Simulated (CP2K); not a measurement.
Runs of CP2K 2026.2 on ZrGeSe. Symmetry: P4/nmm, No. 129, tetragonal system. The conventional cell has a = 3.690 Å, b = 3.690 Å, c = 8.240 Å, α = 90.00°, β = 90.00°, γ = 90.00°. Around Zr (site symmetry 4mm) lie 5 Se at 2.77 to 2.88 Å and 4 Ge at 2.88 Å. Se (site symmetry 4mm) is surrounded by 5 Zr at 2.77 to 2.88 Å. Ge (site symmetry -4m2) has 4 Ge at 2.61 Å and 4 Zr at 2.88 Å as nearest neighbours. 

```tsv
task	level	potentials or basis	U	cell	smearing	EPS_DEFAULT	k points reduced by the point group	NGRIDS	ADDED_MOS	CUTOFF of the grids	other keys	gap on the mesh (eV)	pressure (GPa)	largest force (eV/Å)
single point	OLYP+D3	GTH_POTENTIALS Zr GTH-PBE-q12, Se GTH-PBE-q6, Ge GTH-PBE-q4; DZVP-MOLOPT-SR-GTH basis	-	as given	fermi-dirac 0.05 eV	1.0E-9	yes	4	[24]	450 Ry	-	none	-5.1	0.57
band structure	LDA-PZ+U	GTH_POTENTIALS Zr GTH-PADE-q12, Se GTH-PADE-q6, Ge GTH-PADE-q4; SZV-MOLOPT-SR-GTH basis	Zr d U = 4 eV	conventional cell	fermi-dirac 0.1 eV	1.0E-10	yes	4	[14]	450 Ry	-	-	-	(c)
electron localisation function	PBE+D3(BJ)+U	GTH_POTENTIALS Zr GTH-PBE-q12, Se GTH-PBE-q6, Ge GTH-PBE-q4; DZVP-MOLOPT-SR-GTH basis	Zr d U = 5 eV	volume scaled by 1.08	gaussian 0.1 eV	1.0E-10	-	5	[36]	450 Ry	added_mos = [36]	none	-	(b)
single point	optB86b-vdW	POTENTIAL_UZH Zr GTH-PBE-q12, Se GTH-PBE-q6, Ge GTH-PBE-q4; TZV2P-MOLOPT-PBE-GTH basis	-	volume scaled by 0.92	methfessel-paxton 0.2 eV	1.0E-9	yes	5	[24]	450 Ry	-	none	17.9	0.45
band structure	PBEsol+D3(BJ)+U	POTENTIAL_UZH Zr GTH-PBE-q12, Se GTH-PBE-q6, Ge GTH-PBE-q4; ccGRB-D basis	Zr d U = 1 eV	as given	fermi-dirac 0.1 eV	1.0E-10	-	4	[24]	720 Ry	cutoff_ry = 720	none	-	(a)
single point	BLYP	GTH_POTENTIALS Zr GTH-BLYP-q12, Se GTH-BLYP-q6, Ge GTH-BLYP-q4; DZVP-MOLOPT-SR-GTH basis	-	as given	fermi-dirac 0.05 eV	1.0E-9	yes	5	[24]	450 Ry	-	none	10.5	0.59
```

Alike in all rows: no spin polarisation; k mesh 6 × 6 × 3.

Fill in the values left out.

(a) 0.51; (b) 0.89; (c) 1.55.

Caveats: the basis of atomic orbitals isn't converged, which shifts pressures, moduli and gaps; the potentials were made for another functional, which shifts forces and pressure (some runs); pairwise dispersion overbinds metals, which lowers pressure and volume (some runs); this program's U acts on Mulliken populations of all basis functions of the shell, so it isn't the U of plane-wave codes (some runs); energies scatter by some meV and the pressure isn't listed (some runs); U without spin polarisation on a metal has little footing (some runs); a minimal basis gives rough bond lengths, pressures and levels (some runs).

A k mesh can miss the band edges, and the runs leave out spin-orbit coupling on Ge, Se, Zr.

A gap of «none» marks a metal or a gap under the smearing width.

Timing: 6 timed runs behind this (inputs of 6 atoms) took 22 s to 1.9 min of wall time each (median 41 s), on one thread of Arm Neoverse V1. Of these: LDA-PZ+U band structure, 22 s; PBEsol+D3(BJ)+U band structure, 39 s; BLYP single point, 40 s; OLYP+D3 single point, 41 s; optB86b-vdW single point, 1.9 min. Launch command of the longest: `OMP_NUM_THREADS=1 cp2k.psmp -i zrgese_scf.inp -o zrgese_scf.out`. This isn't a like-for-like benchmark. The hosts were shared with other jobs.
